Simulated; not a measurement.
# RbCl: the effect of functional

Crystal: RbCl.

```xyz
2
Lattice="3.9360 0.0000 0.0000 0.0000 3.9360 0.0000 0.0000 0.0000 3.9360" Properties=species:S:1:pos:R:3 pbc="T T T"
Rb    0.0000    0.0000    0.0000
Cl    1.9680    1.9680    1.9680
```

Measurements of this composition are mostly on another form, of space group No. 225.

Alike in all runs:

```yaml
Program: an electronic-structure code
Task: band structure
Potentials_or_basis: built-in PAW
k_mesh: 7 × 7 × 7
Occupations: fermi-dirac, width 0.05 eV
Spin: no spin polarisation
```

Question: One run gave: gap on the mesh 5.26 eV; pressure 2.4 GPa. Which functional did it use?
A. LDA
B. PBE
C. revPBE
D. r2SCAN
E. PBEsol

Answer: C.

| functional | cutoff | gap on the mesh (eV) | pressure (GPa) |
| --- | --- | --- | --- |
| LDA | 420 eV (not typed: the program's choice for these potentials) | 4.55 | -2.3 |
| PBE | 420 eV (not typed: the program's choice for these potentials) | 4.99 | 0.9 |
| PBEsol | 420 eV (not typed: the program's choice for these potentials) | 4.79 | -0.7 |
| RPBE | 420 eV (not typed: the program's choice for these potentials) | 5.32 | 2.8 |
| revPBE | 420 eV (not typed: the program's choice for these potentials) | 5.26 | 2.4 |
| BLYP | 420 eV (not typed: the program's choice for these potentials) | 5.02 | 2.1 |
| r2SCAN | 500 eV (not typed: the program's choice for these potentials) | 5.77 | -0.1 |

Caveats: the PAW data sets come from PBE, with cores solved anew for the run's functional, which leaves a small shift of forces and pressure (some runs).

Wall times with 2 atoms in the input: LDA band structure, 1.3 s; revPBE band structure, 1.3 s; PBEsol band structure, 1.3 s; RPBE band structure, 1.4 s; PBE band structure, 1.6 s; BLYP band structure, 1.6 s; r2SCAN band structure, 2.8 s. They ran on 2 threads of Arm Neoverse V2. This isn't a like-for-like benchmark. The hosts were shared, so the times are rough. The program was a development build.
